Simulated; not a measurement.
# NaFeO2 (R-3m): notebook

Runs on NaFeO2. Level: PBE. Tasks: single point.

Everything below comes from runs of the program. Logs are shortened: lines on timing, memory, paths and dates and some standing lists are left out, and cuts for length are marked.

## 1. The crystal as given

The structure is trigonal, space group R-3m (No. 166). Conventional cell: a = 3.018 Å, b = 3.018 Å, c = 16.011 Å, α = 90.00°, β = 90.00°, γ = 120.00°. Fe (site symmetry -3m) has 6 O at 2.06 Å as nearest neighbours. Na (site symmetry -3m) has 6 O at 2.35 Å as nearest neighbours. O (site symmetry 3m) has 3 Fe at 2.06 Å and 3 Na at 2.35 Å as nearest neighbours.

The cell is a database's computed one.

## 2. Single point, PBE, collinear spin, ferromagnetic start

File input.yaml:

```yaml
crystal:
  lattice:
    - [1.5090029946, 0.8712232851, 5.337054717]
    - [-1.5090029946, 0.8712232851, 5.337054717]
    - [0.0, -1.7424465703, 5.337054717]
  atoms:
    - { symbol: Fe, position: [0.5, 0.5, 0.5], spin: 3.0 }
    - { symbol: Na, position: [0.0, 0.0, 0.0] }
    - { symbol: O, position: [0.23486116, 0.23486116, 0.23486116] }
    - { symbol: O, position: [0.76513884, 0.76513884, 0.76513884] }
hamiltonian:
  xc: pbe
  pseudopotentials: { kind: paw }
magnetization:
  spin_polarized: true
kpoints:
  mp_grid: { grid: [10, 10, 10] }
scf:
  occupations: { method: gaussian, width: 0.019 }
output:
  forces: true
  stress: true
  eigenvalues: true
```

Potentials or basis: built-in PAW.

On the command line:

```bash
$ dft run input.yaml --threads 2 --pin off --max-ram 5632MiB --backend cpu --events-out ev --progress --plain --runs-dir out
```

Log:

```text
Warning: RAYON_NUM_THREADS=2 ignored (pool sized by the plan → 2); use --threads N
basis.fft_grid_basis auto: the FFT boxes are laid along the combinations [[1, 0, -1], [0, 1, -1], [0, 0, 1]] of the cell's own vectors, 3.018, 3.018 and 5.614 Å long. The dense box has 24×24×40 points. Along the cell's own vectors, as sized, it would have 40×40×40, 2.78 times as many. Of the 12 symmetry operations that the crystal satisfies within crystal.symmetry.tolerance (time reversal apart; of a slab, those that keep its plane) the dense box along the cell's own vectors carries 12, and the one as laid loses 8 of those. basis.fft_grid_basis: typed keeps the cell's own vectors: state it where this run's energies or levels are differenced outside the engine with another run's, or held beside a run that keeps those vectors.
Engine: dft, x86_64-unknown-linux-gnu
Pseudopotentials: kind: paw
Pseudopotential: Fe, paw, valence charge 16, recommended cutoff 420 eV (normal), Fe.paw
Pseudopotential: Na, paw, valence charge 9, recommended cutoff 420 eV (normal), Na.paw
Pseudopotential: O, paw, valence charge 6, recommended cutoff 420 eV (normal), O.paw
Functional definition: PBE
  parameter kappa = 0.804
  parameter beta = 0.06672455060314922
  exchange = pbe_x(kappa = kappa, mu = beta*pi^2/3)
  correlation = pbe_c(beta = beta)
Crystal: 4 atoms, lattice volume = 42.099 Å³
Basis set: ecut = 420 eV, 809 PW (Γ), FFT grids on a1−a3, a2−a3, a3, exchange–correlation on 48×48×80 points (8 copies of the dense FFT grid, shifted against one another)
Bands: 24, of which v1, the nominal top of the filled ones, is band 19 counted from 1 (18 counted from 0)
Symmetry: 12 space group operations
Space group: R-3m (ITA 166), of the structure as read, at distance tolerance 3.5e-5 Å
Magnetic group: BNS 166.97 (UNI 1327), of the structure as read, at distance tolerance 3.5e-5 Å
k-points: 116 of 1000
Non-local potential: Fe, projectors of the file, l = 0: 3, l = 1: 2, l = 2: 3, l = 3: 1
Non-local potential: Na, projectors of the file, l = 0: 3, l = 1: 2, l = 2: 1
Non-local potential: O, projectors of the file, l = 0: 2, l = 1: 2, l = 2: 1
PAW form: soft (Blöchl's): semilocal exchange-correlation on the pseudo side does not see the compensation charge
PAW one-centre angular grid: Fe, 590 points (default); XC on 64 Gauss nodes
PAW one-centre angular grid: Na, 110 points (default); XC on 64 Gauss nodes
PAW one-centre angular grid: O, 110 points (default); XC on 64 Gauss nodes
Initial density: superposition of atomic densities (chi_scale 0.1, normalization cell, long waves kept (reshape's long-wave potential 0.11 eV rms))
Starting moments: Σ|m| = 3 μB on 1 of 4 sites
Initial wavefunctions: pseudopotential atomic-orbital guess
Functional: x = pbe(κ = 0.804, μ = 0.2195149727645171), c = pbe(β = 0.06672455060314922)
SCF iter   1: F=—  HF=-7102.572687 eV  |F-HF|=—  |Δ(HF+E_count)|=         —  Δρ=8.32e-2 (↑8.32e-2 ↓4.92e-2)  dr2=3.60e0  dr2_m=6.70e-1  M=3.461 μB ∫|m|=3.461 μB  β_m=0.30  ethr=3.10e-3  ⟨swp⟩=5.0  Hψ=21427  notcnv=0
Mixer restart at iter 1: flushing history
preconditioner: auto → Kerker (q_TF=auto, 2.670 Å⁻¹)  [metal: Δε(μ)=0.001 eV  Ē_g=15.572 eV  σ=0.019 eV  W_gap=0.04  n_scr=16 (ndim 8)  ℏωp=29.7 eV  f_vac=0.000  D(μ)=4.49/eV (n_scr^D=60)]
spin=Collinear: Kerker preconditioning applied to the charge; magnetization (m = ρ↑ − ρ↓) channel mixes plain (no charge-response kernel on spin).
SCF iter   2: F=—  HF=-7102.568118 eV  |F-HF|=—  |Δ(HF+E_count)|=   4.57e-3  Δρ=7.45e-2 (↑7.45e-2 ↓7.12e-2)  dr2=1.10e0  dr2_m=1.83e0  M=4.357 μB ∫|m|=4.357 μB  β_m=0.65  ethr=3.10e-3  ⟨swp⟩=3.1  Hψ=12495  notcnv=0  defer=313
SCF iter   3: F=—  HF=-7102.365939 eV  |F-HF|=—  |Δ(HF+E_count)|=   2.02e-1  Δρ=5.22e-2 (↑4.46e-2 ↓5.22e-2)  dr2=6.47e-1  dr2_m=8.28e-1  M=4.813 μB ∫|m|=4.813 μB  β_m=0.82  ethr=2.97e-3  ⟨swp⟩=2.3  Hψ=10616  notcnv=0  defer=318
SCF iter   4: F=—  HF=-7102.236619 eV  |F-HF|=—  |Δ(HF+E_count)|=   1.29e-1  Δρ=1.04e-2 (↑6.14e-3 ↓1.04e-2)  dr2=1.70e-1  dr2_m=8.91e-3  M=4.950 μB ∫|m|=4.952 μB  β_m=0.82  ethr=1.75e-3  ⟨swp⟩=2.1  Hψ=7264  notcnv=0  defer=318
SCF iter   5: F=—  HF=-7102.207015 eV  |F-HF|=—  |Δ(HF+E_count)|=         —  Δρ=5.11e-3 (↑5.11e-3 ↓3.94e-3)  dr2=4.02e-2  dr2_m=4.31e-3  M=4.930 μB ∫|m|=4.933 μB  β_m=0.82  ethr=4.61e-4  ⟨swp⟩=2.7  Hψ=10062  notcnv=0  defer=312
Mixer restart at iter 5: flushing history
SCF iter   6: F=—  HF=-7102.200706 eV  |F-HF|=—  |Δ(HF+E_count)|=   6.31e-3  Δρ=1.95e-3 (↑1.80e-3 ↓1.95e-3)  dr2=1.92e-2  dr2_m=3.40e-4  M=4.925 μB ∫|m|=4.930 μB  β_m=0.91  ethr=1.09e-4  ⟨swp⟩=3.0  Hψ=9428  notcnv=0  defer=312
SCF iter   7: F=—  HF=-7102.197189 eV  |F-HF|=—  |Δ(HF+E_count)|=   3.52e-3  Δρ=2.49e-3 (↑1.34e-3 ↓2.49e-3)  dr2=6.33e-3  dr2_m=2.94e-4  M=4.915 μB ∫|m|=4.920 μB  β_m=0.90  ethr=5.20e-5  ⟨swp⟩=2.9  Hψ=8979  notcnv=0  defer=312
SCF iter   8: F=—  HF=-7102.195712 eV  |F-HF|=—  |Δ(HF+E_count)|=   1.48e-3  Δρ=1.60e-3 (↑1.60e-3 ↓1.04e-3)  dr2=2.07e-3  dr2_m=9.40e-5  M=4.912 μB ∫|m|=4.917 μB  β_m=0.83  ethr=1.71e-5  ⟨swp⟩=2.5  Hψ=11261  notcnv=0  defer=318
SCF iter   9: F=—  HF=-7102.195197 eV  |F-HF|=—  |Δ(HF+E_count)|=   5.14e-4  Δρ=4.80e-4 (↑1.93e-4 ↓4.80e-4)  dr2=1.47e-4  dr2_m=2.30e-5  M=4.911 μB ∫|m|=4.917 μB  β_m=0.83  ethr=5.60e-6  ⟨swp⟩=2.1  Hψ=9832  notcnv=0  defer=321
SCF iter  10: F=—  HF=-7102.195214 eV  |F-HF|=—  |Δ(HF+E_count)|=   1.64e-5  Δρ=2.86e-4 (↑9.35e-5 ↓2.86e-4)  dr2=6.55e-5  dr2_m=6.57e-6  M=4.912 μB ∫|m|=4.917 μB  β_m=0.91  ethr=3.96e-7  ⟨swp⟩=2.2  Hψ=7305  notcnv=0  defer=321
SCF iter  11: F=—  HF=-7102.195223 eV  |F-HF|=—  |Δ(HF+E_count)|=   8.88e-6  Δρ=8.17e-5 (↑5.32e-5 ↓8.17e-5)  dr2=3.22e-6  dr2_m=7.73e-7  M=4.912 μB ∫|m|=4.917 μB  β_m=0.96  ethr=1.77e-7  ⟨swp⟩=2.0  Hψ=7615  notcnv=0  defer=321
SCF iter  12: F=—  HF=-7102.195226 eV  |F-HF|=—  |Δ(HF+E_count)|=   2.80e-6  Δρ=3.82e-5 (↑2.13e-5 ↓3.82e-5)  dr2=1.06e-6  dr2_m=9.71e-8  M=4.912 μB ∫|m|=4.917 μB  β_m=0.98  ethr=8.71e-9  ⟨swp⟩=2.0  Hψ=8917  notcnv=0  defer=323
SCF iter  13: F=—  HF=-7102.195226 eV  |F-HF|=—  |Δ(HF+E_count)|=   5.50e-7  Δρ=1.10e-5 (↑1.10e-5 ↓7.91e-6)  dr2=9.24e-8  dr2_m=7.91e-9  M=4.912 μB ∫|m|=4.917 μB  β_m=0.99  ethr=2.87e-9  ⟨swp⟩=2.0  Hψ=8694  notcnv=0  defer=324
SCF iter  14: F=-7102.195226 eV  HF=-7102.195226 eV  |F-HF|=5.25e-9  |Δ(HF+E_count)|=   1.02e-7  Δρ=4.91e-6 (↑2.19e-6 ↓4.91e-6)  dr2=1.15e-8  dr2_m=2.77e-9  M=4.912 μB ∫|m|=4.917 μB  ethr=2.50e-10  ⟨swp⟩=4.8  Hψ=21459  notcnv=0
SCF 1 converged in 14 iterations: F = -7102.195226 eV  dr2 = 1.15e-8
SCF converged after 14 iterations
Magnetization: 4.9117 μB (20.9559 up, 16.0441 down)
Absolute magnetization: 4.9171 μB (∫|ρ↑−ρ↓|, with the PAW one-centre terms)
Spin contamination: 0.0079 ħ² per cell (⟨S²⟩ above its minimum at these occupations)
Per-site moments (μB) at R_I (Å): [(3.7888684289454364, 0.848217481533292), (0.009428219274181117, 0.969327456083251), (0.3682535757070907, 0.8482174815332924), (0.36825357570709133, 0.848217481533292)]
Free energy (F): -7102.195226 eV
Harris-Foulkes:  -7102.195226 eV  (|F-HF|=5.25e-9)
Internal energy: -7102.194975 eV  (E = F + TS)
E sigma→0 (E₀):  -7102.195101 eV
Entropy (-TS):   -0.000251 eV (-0.063 meV/atom)
Fermi energy:    9.591012 eV
--- Per-component energies (eV) ---
  E_band       = -517.481602
  E_kinetic    = 808.689949
  E_local      = -4496.138439  (includes V_loc(G=0)·N_el)
  E_nonlocal   = 438.497692
  E_hartree    = 1764.068545
  E_xc         = -302.450788
  E_vxc        = -387.519061  (∫ρ·V_xc dr)
  E_paw        = -1946.368915  (= ΣΔE_a)
  E_vpaw       = -409.160476  (= ΣTr[D̂ρ^β])
  E_aug_tail   = 0.005455  (compensation charges beyond the density's cutoff)
  E_ewald      = -3368.498473
  E_smearing   = -0.000251  (= −TS)
  E_closure    = 0.000000  (closes the sum)
  Σ components = -7102.195226   (vs F -7102.195226, Δ=0.00e0)
--- Forces (eV/Å), atoms counted from 1 ---
  atom   1  Fe    -0.00000000     0.00000000     0.00000000
  atom   2  Na    -0.00000000     0.00000000     0.00000000
  atom   3  O     -0.00000000    -0.00000000     0.18792618
  atom   4  O      0.00000000     0.00000000    -0.18792618
  max |Σ_I F_I| component: 3.61e-19 eV/Å
--- Stress (GPa, compression-positive) ---
        5.474658       0.000000      -0.000000
        0.000000       5.474658      -0.000000
        0.000000      -0.000000       5.606641
  P = ⅓ Tr σ = 5.5187 GPa (55.187 kbar)
--- Band table (eV; the first three rows and the last of 232) ---
  k-point 0 ↑: bands = ["-81.1648", "-47.1586", "-47.1315", "-47.1315", "-41.0266", "-13.0264", "-12.8735", "-12.8735", "-9.5353", "-8.1518", "2.8363", "3.7209", "3.7209", "5.5417", "5.5417", "6.7519", "7.3250", "7.5174", "7.5174", "9.6109", "9.6109", "12.6374", "16.4223", "18.6626"]
  k-point 1 ↑: bands = ["-81.1644", "-47.1580", "-47.1356", "-47.1325", "-41.0245", "-13.0156", "-12.9011", "-12.8783", "-9.4369", "-8.1576", "2.9764", "3.6694", "3.7847", "5.3909", "5.4515", "6.5817", "7.3162", "7.4255", "7.5372", "9.3166", "9.5587", "13.1472", "16.8529", "18.7471"]
  k-point 2 ↑: bands = ["-81.1634", "-47.1564", "-47.1464", "-47.1351", "-41.0188", "-12.9887", "-12.9693", "-12.8907", "-9.1745", "-8.1701", "3.3029", "3.6319", "3.9370", "4.8131", "5.2948", "6.2671", "7.1657", "7.4242", "7.4852", "8.7613", "9.4698", "14.3195", "17.7489", "19.0180"]
  k-point 115 ↓: bands = ["-76.4139", "-42.5310", "-42.4857", "-42.4857", "-41.0181", "-13.0223", "-12.8652", "-12.8652", "-8.6969", "-7.7760", "4.6869", "5.7781", "5.7781", "6.6432", "8.0842", "8.0842", "9.7345", "9.7345", "10.4165", "12.2704", "12.2704", "15.3452", "15.6031", "18.8914"]
```

It took 9.3 s on 2 threads of Intel Xeon Platinum 8259CL at 2.50GHz (Skylake/Cascade Lake), shared host; peak memory 0.52 GiB.

Results:

```yaml
Free_energy: -7102.1952 eV
Pressure: 5.5 GPa
Largest_force: 0.188 eV/Å
Band_gap_on_the_k_mesh: none (metal or under the smearing width)
Net_moment: 4.91 μB per cell
Absolute_moment: 4.92 μB per cell
Site_moments: Fe +3.79; Na +0.01; O +0.37 μB
```

Forces in eV/Å, atoms in the order of the input:
```
Fe   0.000  0.000  0.000
Na   0.000  0.000  0.000
O    0.000  0.000  0.188
O    0.000  0.000 -0.188
```

Stress tensor (GPa, compression positive):
```
5.47 0.00 0.00
0.00 5.47 0.00
0.00 0.00 5.61
```

Caveat: the pressure holds a Pulay correction of +0.6 GPa for the finite cutoff; a cell with one magnetic atom can't hold antiferromagnetic order, which such compounds often take; semilocal functionals often make such compounds metallic where correlation or magnetic order opens a gap, which also shifts bond lengths.

## 3. Single point, PBE, collinear spin, ferromagnetic start

Changes to input.yaml since step 2:

```diff
@@ -18,3 +18,3 @@
 scf:
-  occupations: { method: gaussian, width: 0.019 }
+  occupations: { method: gaussian, width: 0.02 }
 output:
```

Potentials or basis: built-in PAW.

On the command line:

```bash
$ dft run input.yaml --threads 2 --pin off --max-ram 5632MiB --backend cpu --events-out ev --progress --plain --runs-dir out
```

Run time: 9.3 s. Hardware: 2 threads of Intel Xeon Platinum 8259CL at 2.50GHz (Skylake/Cascade Lake), shared host; peak memory 0.53 GiB.

Results (log left out):

- Free energy: -7102.1952 eV
- Pressure: 5.5 GPa
- Largest force: 0.188 eV/Å
- Band gap on the k mesh: none (metal or under the smearing width)
- Net moment: 4.91 μB per cell
- Absolute moment: 4.92 μB per cell
- Site moments: Fe +3.79; Na +0.01; O +0.37 μB

Forces on the atoms (eV/Å):
```
Fe   0.000  0.000  0.000
Na   0.000  0.000  0.000
O    0.000  0.000  0.188
O    0.000  0.000 -0.188
```

Stress tensor (GPa, compression positive):
```
5.48 0.00 0.00
0.00 5.48 0.00
0.00 0.00 5.61
```

Levels at points of the mesh, in eV from the Fermi level:
Spin up:
```csv
k point,band 19,band 20,band 21,band 22,band 23,band 24
"(0.00, 0.00, 0.00)",-2.07,0.02,0.02,3.05,6.83,9.07
"(0.00, 0.00, -0.50)",-2.94,-0.63,-0.09,8.32,8.43,9.36
"(0.00, -0.50, -0.50)",-3.03,-0.41,-0.07,6.82,8.84,9.35
"(-0.50, -0.50, -0.50)",-2.14,0.08,0.08,5.11,5.33,8.87
```
Spin down:
```tsv
k point	band 12	band 13	band 14	band 15	band 16	band 17	band 18	band 19	band 20	band 21
(0.00, 0.00, 0.00)	-3.84	-3.84	-1.65	-1.44	-1.44	0.14	0.14	0.78	2.63	2.63
(0.00, 0.00, -0.50)	-4.65	-3.56	-3.56	-2.80	-2.61	0.03	0.78	0.95	2.31	2.61
(0.00, -0.50, -0.50)	-4.74	-3.56	-3.28	-2.62	-2.49	-0.10	0.78	0.94	2.45	2.63
(-0.50, -0.50, -0.50)	-3.81	-3.81	-2.95	-1.51	-1.51	0.14	0.14	0.83	2.68	2.68
```

Caveat: the pressure holds a Pulay correction of +0.6 GPa for the finite cutoff; a cell with one magnetic atom can't hold antiferromagnetic order, which such compounds often take; semilocal functionals often make such compounds metallic where correlation or magnetic order opens a gap, which also shifts bond lengths.

## 4. Single point, PBE, collinear spin, ferromagnetic start

Changes to input.yaml since step 3:

```diff
@@ -18,3 +18,3 @@
 scf:
-  occupations: { method: gaussian, width: 0.02 }
+  occupations: { method: gaussian, width: 0.021 }
 output:
```

On the command line:

```bash
$ dft run input.yaml --threads 2 --pin off --max-ram 5632MiB --backend cpu --events-out ev --progress --plain --runs-dir out
```

Run time: 9.1 s. Hardware: 2 threads of Intel Xeon Platinum 8259CL at 2.50GHz (Skylake/Cascade Lake), shared host; peak memory 0.53 GiB.

It converged, with:

```
Free energy            : -7102.1953 eV
Pressure               : 5.5 GPa
Largest force          : 0.188 eV/Å
Band gap on the k mesh : none (metal or under the smearing width)
Net moment             : 4.91 μB per cell
Absolute moment        : 4.92 μB per cell
Site moments           : Fe +3.79; Na +0.01; O +0.37 μB
```

Forces on the atoms (eV/Å):
```
Fe   0.000  0.000  0.000
Na   0.000  0.000  0.000
O    0.000  0.000  0.188
O    0.000  0.000 -0.188
```

Stress tensor (GPa, compression positive):
```
5.48 0.00 0.00
0.00 5.48 0.00
0.00 0.00 5.61
```

Levels at points of the mesh, in eV from the Fermi level:
Spin up:
```
              k point  band 19  band 20  band 21  band 22  band 23  band 24
   (0.00, 0.00, 0.00)    -2.07     0.02     0.02     3.05     6.83     9.07
  (0.00, 0.00, -0.50)    -2.94    -0.63    -0.09     8.32     8.43     9.36
 (0.00, -0.50, -0.50)    -3.03    -0.41    -0.07     6.82     8.84     9.35
(-0.50, -0.50, -0.50)    -2.14     0.08     0.08     5.11     5.33     8.87
```
Spin down:
| k point | band 14 | band 15 | band 16 | band 17 | band 18 | band 19 |
| --- | --- | --- | --- | --- | --- | --- |
| (0.00, 0.00, 0.00) | -1.65 | -1.44 | -1.44 | 0.14 | 0.14 | 0.78 |
| (0.00, 0.00, -0.50) | -3.56 | -2.80 | -2.61 | 0.03 | 0.78 | 0.95 |
| (0.00, -0.50, -0.50) | -3.28 | -2.62 | -2.49 | -0.10 | 0.78 | 0.94 |
| (-0.50, -0.50, -0.50) | -2.95 | -1.51 | -1.51 | 0.14 | 0.14 | 0.83 |

Caveat: the pressure holds a Pulay correction of +0.6 GPa for the finite cutoff; a cell with one magnetic atom can't hold antiferromagnetic order, which such compounds often take; semilocal functionals often make such compounds metallic where correlation or magnetic order opens a gap, which also shifts bond lengths.

[end of part 1 of 2]
